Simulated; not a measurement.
Mn2N, 3 atoms in the cell. The structure is trigonal, space group P-3m1 (No. 164). Conventional cell: a = 2.824 Å, b = 2.824 Å, c = 4.402 Å, α = 90.00°, β = 90.00°, γ = 120.00°. Mn (site symmetry 3m) is surrounded by 3 N at 1.98 Å. Around N (site symmetry -3m) lie 6 Mn at 1.98 Å. The cell comes from a database or a generator and needn't be the stable form of this composition.

```yaml
Program: an electronic-structure code
Task: single point
Functional: HSE06 form with a typed share of exact exchange
Potentials_or_basis: built-in PAW
Cutoff: "420 eV (not typed: the program's choice for these potentials)"
k_mesh: 6 × 6 × 3
Occupations: fermi-dirac, width 0.05 eV
Spin: collinear spin, ferromagnetic start
Starting_moments: "[4.0, 4.0, 0.0] μB"
Screening_1/Å: 0.2
Share_of_exact_exchange: 0.2
```

Potentials or basis: built-in PAW.

Command:

```console
$ dft run input.yaml --threads 2 --pin off --max-ram 5632MiB --backend cpu --events-out ev --progress --plain --runs-dir out
```

Hardware: 2 threads of Arm Neoverse V2, with other jobs on the host.

Problem. Estimate the wall time of this run.

Solution. Run time: 30 s on 2 threads of Arm Neoverse V2, with other jobs on the host, peak memory 0.8 GiB. Counts: scf iterations 55, plane waves 591, k points 17, bands 26.
